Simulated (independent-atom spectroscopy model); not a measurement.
Calculated for a thin film: kinematic factor at the mean atomic weight, Rutherford cross section in the laboratory frame with L'Ecuyer screening, area = atoms × cross section. Energy loss, isotope splitting and nuclear resonances are left out, resolution is ideal, and atoms about as light as the ion give no peak. Conditions: 2 MeV ⁴He ions, scattering angle 150°.

Q: Every element of the compound shows at least one peak. Which elements are present, and in what ratio?

| energy (keV) | relative intensity |
| --- | --- |
| 770 | 16.4 |
| 1491 | 100.0 |

In this model the signal per atom, relative to the largest, is 0.110 for the peak at 770, 1.00 for the peak at 1491.

A: V₂O₃. Assignments: 770 O, 1491 V. Intensity over signal per atom gives O 16.4/0.110 ≈ 150, V 100.0/1.00 ≈ 100, in the ratio 3 : 2.
